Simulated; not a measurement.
Li₂CrO₄: field gradients at two levels of theory

Cell: a COD entry whose atoms were relaxed with PBE, the cell held.

Space group R-3:H (No. 148); a = 14.0050, c = 9.4050 Å, γ = 120.00°.

| site | Wyckoff | site symmetry | x | y | z |
| --- | --- | --- | --- | --- | --- |
| Li1 | 18f | 1 | 0.7915 | 0.9838 | 0.5848 |
| Li7 | 18f | 1 | 0.1206 | 0.6480 | 0.5846 |
| Cr | 18f | 1 | 0.7909 | 0.9871 | 0.2503 |
| O19 | 18f | 1 | 0.4596 | 0.2534 | 0.4397 |
| O25 | 18f | 1 | 0.7959 | 0.9241 | 0.3962 |
| O31 | 18f | 1 | 0.8978 | 0.1136 | 0.2485 |
| O37 | 18f | 1 | 0.3442 | 0.3292 | 0.5841 |

One atom of each set is listed; the run and its k-mesh use a cell of 42 atoms with edges of 8.67, 8.67, 8.67 Å.

First run. Level of theory: DFT, PBE, plane waves and PAW, scalar-relativistic, 420 eV cutoff, Γ-centred 3×3×3 k-points, Fermi–Dirac smearing 0.02 eV.

| site | V_zz (10²¹ V/m²) | η |
| --- | --- | --- |
| Li1 | -0.029 | 0.71 |
| Li7 | 0.048 | 0.76 |
| Cr | 1.09 | 0.26 |
| O19 | 3.33 | 0.18 |
| O25 | 3.32 | 0.13 |
| O31 | 3.37 | 0.30 |
| O37 | 3.68 | 0.08 |

Second run. The same atoms and settings, except that the functional is r2SCAN and the cutoff is 500 eV.

Q: Given the first result, estimate the second.

A: 

```json
{"site": "Li1", "V_zz": "-0.029", "η": "0.79", "change of V_zz": "0.00"}
{"site": "Li7", "V_zz": "0.049", "η": "0.72", "change of V_zz": "0.00"}
{"site": "Cr", "V_zz": "1.04", "η": "0.29", "change of V_zz": "-0.05"}
{"site": "O19", "V_zz": "3.80", "η": "0.16", "change of V_zz": "+0.47"}
{"site": "O25", "V_zz": "3.79", "η": "0.09", "change of V_zz": "+0.47"}
{"site": "O31", "V_zz": "3.83", "η": "0.27", "change of V_zz": "+0.46"}
{"site": "O37", "V_zz": "4.16", "η": "0.09", "change of V_zz": "+0.48"}
```

The largest change of V_zz is on O37, from 3.68 to 4.16. In per cent, |V_zz| changes by -4 on Cr, +13 to +14 on O (all sites that start above 0.5).

The database entry as given showed forces above 3 eV/Å or a pressure above 30 GPa, though relaxing it moves no atom far.
For the second run: The largest force is 0.5 eV/Å, so the atoms aren't at the calculated equilibrium and relaxing them would move these values.

Run times: of two timed runs behind this (inputs of 42 atoms), the shorter took 2.4 min of wall time and the longer 3.4 min, on one thread of Arm Neoverse V2. Launch command: `dft run input.yaml --threads 1 --pin off --max-ram 3072MiB --backend cpu --events-out ev --progress --plain --runs-dir out`. The hosts were shared, and the program was a development build.
